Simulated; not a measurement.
Runs of the program on LuAs. The structure is cubic, space group Fm-3m (No. 225). The conventional cell has a = 5.676 Å, b = 5.676 Å, c = 5.676 Å, α = 90.00°, β = 90.00°, γ = 90.00°. Around Lu (site symmetry m-3m) lie 6 As at 2.84 Å. As (site symmetry m-3m) is surrounded by 6 Lu at 2.84 Å. The cell is a database's computed one.

| task | level | cell | smearing | gap on the mesh (eV) | pressure (GPa) | relaxed volume (Å³/atom) |
| --- | --- | --- | --- | --- | --- | --- |
| single point | PBE | as given | gaussian 0.019 eV | none | 0.9 | - |
| single point | PBE | as given | gaussian 0.02 eV | none | 0.9 | - |
| single point | PBE | as given | gaussian 0.021 eV | none | 0.9 | - |
| relaxation of cell and atoms | PBE+D3(BJ) | relaxed | fermi-dirac 0.05 eV | none | 0.0 | (a) |
| relaxation of cell and atoms | PBEsol+D4 | relaxed | fermi-dirac 0.05 eV | - | 0.0 | 21.72 |

Alike in all rows: potentials or basis built-in PAW; no spin polarisation; k mesh 8 × 8 × 8; cutoff (eV) 420.

Q: Fill in the values left out.

A: (a) 22.25.

Caveats: the plane-wave basis is chosen anew once the cell has moved, so the energies of steps on either side of that aren't comparable (some runs); pairwise dispersion overbinds metals, which lowers pressure and volume (some runs); the PAW data sets come from PBE, with cores solved anew for the run's functional, which leaves a small shift of forces and pressure (some runs).

A k mesh can miss the band edges, and the runs leave out spin-orbit coupling on As, Lu.

A gap of «none» marks a metal or a gap under the smearing width.

Wall time of the runs with 2 atoms in the input: PBE single point (3 runs), 1.2 s each; PBEsol+D4 cell relaxation, 6 s; PBE+D3(BJ) cell relaxation, 6.2 s. They ran on 2 threads of Arm Neoverse V1. Launch command: `dft run input.yaml --threads 2 --pin off --max-ram 5632MiB --backend cpu --events-out ev --progress --plain --runs-dir out`. The times give a sense of scale, and aren't a controlled comparison. The hosts were shared with other jobs. The program was a development build.
